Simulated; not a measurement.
NbC (Niobocarbide) under changes of volume

One of the cells (11.158 Å³/atom); the others are scaled copies at fixed shape and fractional positions:

```
CELL_PARAMETERS angstrom
0.00000 2.23455 2.23455
2.23455 0.00000 2.23455
2.23455 2.23455 0.00000
ATOMIC_POSITIONS crystal
Nb 0.00000 0.00000 0.00000
C 0.50000 0.50000 0.50000
```

```yaml
Program: an electronic-structure code
Functional: r2SCAN
Potentials_or_basis: built-in PAW
Cutoff: "500 eV (not typed: the program's choice for these potentials)"
k_mesh: 10 × 10 × 10
Occupations: fermi-dirac, width 0.05 eV
Spin: no spin polarisation
```

| volume (Å³/atom) | energy over the lowest point (meV/atom) | pressure (GPa) |
| --- | --- | --- |
| 10.488 | 55.65 | 25.2 |
| 10.711 | 26.41 | 16.9 |
| 10.934 | 8.23 | 9.4 |
| 11.158 | 0.00 | 2.6 |
| 11.381 | 0.77 | -3.5 |
| 11.604 | 9.64 | -9.1 |
| 11.827 | ? | ? |

Q: What does the run at 11.827 Å³/atom give?

A: Energy over the lowest point 25.84 meV/atom; pressure -14.1 GPa.

Worked out: A Birch-Murnaghan fit of order 3 (a polynomial in V^(-2/3)) to the other rows has its minimum at 11.25 Å³/atom with B0 = V·E''(V) = 311 GPa and B' = 4.2. It gives 25.78 meV/atom at 11.827 Å³/atom, against the run's 25.84, and -dE/dV = -14.0 GPa, against -14.1.

Energies are extrapolated to zero smearing.

Caveats: the PAW data sets come from PBE, with cores solved anew for the run's functional, which leaves a small shift of forces and pressure.

Run times: 7 timed runs behind this (r2SCAN single point; inputs of 2 atoms) took 1.1 to 2 s of wall time each (median 1.7 s), on 2 threads of AMD EPYC 7R13 (Zen 3). Launch command: `dft run input.yaml --threads 2 --pin off --max-ram 5632MiB --backend cpu --events-out ev --progress --plain --runs-dir out`. The hosts were shared, and the program was a development build.
